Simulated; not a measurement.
Crystal: LuBi.

```
Bi Lu
1.0
     0.00000    3.10197    3.10197
     3.10197    0.00000    3.10197
     3.10197    3.10197    0.00000
Bi Lu
1 1
Direct
  0.00000 0.00000 0.00000
  0.50000 0.50000 0.50000
```

The cell comes from a database or a generator and needn't be the stable form of this composition.

Base run:

```yaml
Program: an electronic-structure code
Functional: LDA
Potentials_or_basis: all-electron LAPW, scalar-relativistic
Cutoff: 216 eV
Density_cutoff: 864 eV
Basis_error_allowed: 0.001 eV/atom
k_mesh: 8 × 8 × 8
Occupations: fermi-dirac, width 0.05 eV
Spin: no spin polarisation
```

Its results: pressure -3.9 GPa.

Question: The run is repeated on the same cell with these changes: functional from LDA to r2SCAN. What comes out?

Answer: Pressure -0.1 GPa.

Not every run made on this cell is shown here.

Wall times with 2 atoms in the input: LDA band structure, 26 s; r2SCAN band structure, 30 s. They ran on one thread of Arm Neoverse V2. This isn't a like-for-like benchmark. The hosts were shared, and the program was a development build.
